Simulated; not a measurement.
Method: DFT, PBE, PAW with the program's default frozen-core files, scalar-relativistic.

Each compound is held at the geometry listed; prototypes and MP cells needn't be known phases (conventional cell, sites, settings):

HfSiSe: P4/nmm, a = 3.63 Å, b = 3.63 Å, c = 8.32 Å, α = 90.00°, β = 90.00°, γ = 90.00°; Hf 2c (0.000 0.500 0.259), Si 2a (0.000 0.000 0.000), Se 2c (0.000 0.500 0.615); COD 1538433, reported; 7×7×3 k mesh, smearing 0.03 eV, no spin
LaSiRu: P4/nmm, a = 4.21 Å, b = 4.21 Å, c = 7.08 Å, α = 90.00°, β = 90.00°, γ = 90.00°; La 2c (0.500 0.000 0.679), Si 2c (0.500 0.000 0.175), Ru 2a (0.000 0.000 0.000); COD 1536459, reported; 8×8×5 k mesh, smearing 0.08 eV, no spin
NaAlSi: P4/nmm, a = 4.13 Å, b = 4.13 Å, c = 7.38 Å, α = 90.00°, β = 90.00°, γ = 90.00°; Na 2c (0.500 0.000 0.622), Al 2a (0.000 0.000 0.000), Si 2c (0.500 0.000 0.223); COD 7221265, reported; 8×8×5 k mesh, smearing 0.08 eV, no spin
GdTiSi: P4/nmm, a = 4.05 Å, b = 4.05 Å, c = 7.64 Å, α = 90.00°, β = 90.00°, γ = 90.00°; Gd 2c (0.500 0.000 0.651), Ti 2a (0.000 0.000 0.000), Si 2c (0.500 0.000 0.244); COD 1521559, reported; 8×8×4 k mesh, smearing 0.05 eV, cell moment 13.9 μB from parallel starts

Where the f shell is localised, expect the real compound to differ from this run without U.

Semilocal functionals give too small gaps and can close them; gaps under 0.4 eV may also close off the mesh.

No spin–orbit coupling, which matters for the heavy atoms here.

The table gives the Bader charge on Si.

| compound | charge | gap |
| --- | --- | --- |
| HfSiSe (P4/nmm) | -0.62 e | none |
| LaSiRu (P4/nmm) | -0.29 e | none |
| NaAlSi (P4/nmm) | -2.16 e | none |
| GdTiSi (P4/nmm) | -1.94 e | none |

Cost: 4 timed runs behind this (inputs of 6 atoms) took 26 to 87 s of wall time each, on 2 threads (processor not recorded). The program was a development build.
